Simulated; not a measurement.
A plane-wave DFT run (scalar-relativistic PAW potentials unless the input names others): input and command.

```yaml
crystal:
  lattice:
    - [0.0, 1.7507343025, 1.7507343025]
    - [1.7507343025, 0.0, 1.7507343025]
    - [1.7507343025, 1.7507343025, 0.0]
  atoms:
    - { symbol: Mn, position: [0.0, 0.0, 0.0] }
basis:
  ecutwfc: 420
kpoints:
  mp_grid: { grid: [20, 20, 20] }
hamiltonian:
  xc: pbe
  hubbard: { sites: [{ species: Mn, l: f, u_eff: 30.0 }] }
scf:
  occupations: { method: gaussian, width: 0.1 }
  max_iter: 60
output:
  forces: true
  eigenvalues: true
  stress: true
relax:
  adjacent_minimum: "off"
  f_tol: 0.01
  max_steps: 60
  cell: { stress_tol: 0.1 }
```

```bash
dft run input.yaml --threads 1 --pin off --max-ram 2560MiB --backend cpu --events-out ev --progress --plain --runs-dir out
```

What will the program do with this input?

The program refuses it, because of a U on a shell that isn't there (hamiltonian.hubbard: not typed → {"sites": [{"species": "Mn", "l": "f", "u_eff": 30.0}]}). Without that key it is accepted.

Abridged log:
```
Error: inconsistent input (hamiltonian.hubbard.sites[].l, hamiltonian.hubbard.sites[].shell): the file of Mn doesn't list 4f, and it can't be added: PBE doesn't bind the shell 4f of the free atom, whose level lies at +1.09 eV. Type an atom or ion with it (hamiltonian.pseudopotentials.projection_atoms), take another file or name another shell
```